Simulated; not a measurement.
Set up this calculation, as the native input.

* Task: single point
* Functional: PBE
* Potentials or basis: built-in PAW
* Cutoff: 420 eV (not typed: the program's choice for these potentials)
* k mesh: 9 × 9 × 9
* Occupations: gaussian, width 0.025 eV
* Spin: no spin polarisation

The system is TaSe2.

```xyz
3
Lattice="1.7359 1.0022 6.7393 -1.7359 1.0022 6.7393 0.0000 -2.0044 6.7393" Properties=species:S:1:pos:R:3 pbc="T T T"
Ta    0.0000    0.0000   20.2165
Se    0.0000    0.0000   11.8107
Se    0.0000    0.0000   15.1409
```

Measurements of this composition are mostly on another form, of space group No. 194.

These files were run (other wordings do the same):

input.yaml

```yaml
crystal:
  lattice:
    - [1.7359040624, 1.0022246777, 6.73926787]
    - [-1.7359040624, 1.0022246777, 6.73926787]
    - [0.0, -2.0044493554, 6.73926787]
  atoms:
    - { symbol: Ta, position: [0.99993793, 0.99993793, 0.99993793] }
    - { symbol: Se, position: [0.58417106, 0.58417106, 0.58417106] }
    - { symbol: Se, position: [0.74889101, 0.74889101, 0.74889101] }
hamiltonian:
  xc: pbe
  pseudopotentials: { kind: paw }
kpoints:
  mp_grid: { grid: [9, 9, 9] }
scf:
  occupations: { method: gaussian, width: 0.025 }
output:
  forces: true
  stress: true
  eigenvalues: true
  write_density: true
  write_potential: true
  elf: true
  volumetric_format: npy
```

Potentials or basis: built-in PAW.

Run with:

```bash
$ dft run input.yaml --threads 2 --pin off --max-ram 5632MiB --backend cpu --events-out ev --progress --plain --runs-dir out
```

It gave:

- Pressure: 0.7 GPa
- Largest force: 0.119 eV/Å
- Band gap on the k mesh: none (metal or under the smearing width)

Run time: 8.4 s on 2 threads of Arm Neoverse V2, on a shared host, peak memory 0.45 GiB.
